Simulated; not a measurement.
Runs of the program on AlRh. It takes space group Pm-3m (No. 221, cubic). Conventional cell: a = 2.977 Å, b = 2.977 Å, c = 2.977 Å, α = 90.00°, β = 90.00°, γ = 90.00°. Rh (site symmetry m-3m) has 8 Al at 2.58 Å as nearest neighbours. Al (site symmetry m-3m) is surrounded by 8 Rh at 2.58 Å. The cell comes from a database or a generator and needn't be the stable form of this composition.

```tsv
task	level	spin	cell	k mesh	cutoff (eV)	points for each segment of the path	gap on the mesh (eV)	pressure (GPa)	relaxed volume (Å³/atom)
relaxation of cell and atoms	PBEsol	off	relaxed	9 × 9 × 9	420	-	none	0.0	13.12
band structure	LDA	off	as given	9 × 9 × 9	420	14	none	-6.2	-
band structure	RPBE	off	as given	9 × 9 × 9	420	14	none	8.5	-
band structure	revPBE	off	as given	9 × 9 × 9	420	14	none	7.6	-
relaxation of cell and atoms	PBEsol+D3(BJ)	off	relaxed	9 × 9 × 9	420	-	none	0.0	12.74
band structure	r2SCAN	off	as given	9 × 9 × 9	500	14	none	0.0	-
band structure	BLYP	off	as given	9 × 9 × 9	420	14	none	11.6	-
relaxation of cell and atoms	PBEsol+D4	off	relaxed	9 × 9 × 9	420	-	none	0.0	(a)
band structure	PBEsol	SOC, no magnetisation	as given	7 × 7 × 7	420	14	none	(b)	-
relaxation of cell and atoms	RPBE	off	relaxed	9 × 9 × 9	420	-	none	0.0	(c)
```

Alike in all rows: potentials or basis built-in PAW; smearing fermi-dirac 0.05 eV.

**Question.** Estimate the missing entries.

**Answer.** (a) 12.87; (b) -1.3; (c) 13.76.

Caveats: the PAW data sets come from PBE, with cores solved anew for the run's functional, which leaves a small shift of forces and pressure; the plane-wave basis is chosen anew once the cell has moved, so the energies of steps on either side of that aren't comparable (some runs); pairwise dispersion overbinds metals, which lowers pressure and volume (some runs).

A k mesh can miss the band edges, and rows without SOC leave out spin-orbit coupling on Rh.

A gap of «none» marks a metal or a gap under the smearing width.

Runs at the PBE level aren't shown here.

Timing: 10 timed runs behind this (inputs of 2 atoms) needed 0.85 to 4.9 s of wall time each (median 2 s), on 2 threads of Arm Neoverse V2. Among them: revPBE band structure, 0.85 s; RPBE band structure, 0.88 s; r2SCAN band structure, 2 s; PBEsol cell relaxation, 2 s; PBEsol+D3(BJ) cell relaxation, 2.5 s; PBEsol band structure with spin-orbit coupling, 4.9 s. Launch command: `dft run input.yaml --threads 2 --pin off --max-ram 5632MiB --backend cpu --events-out ev --progress --plain --runs-dir out`. Each time covers all that its run computed. The hosts were shared, and the program was a development build.
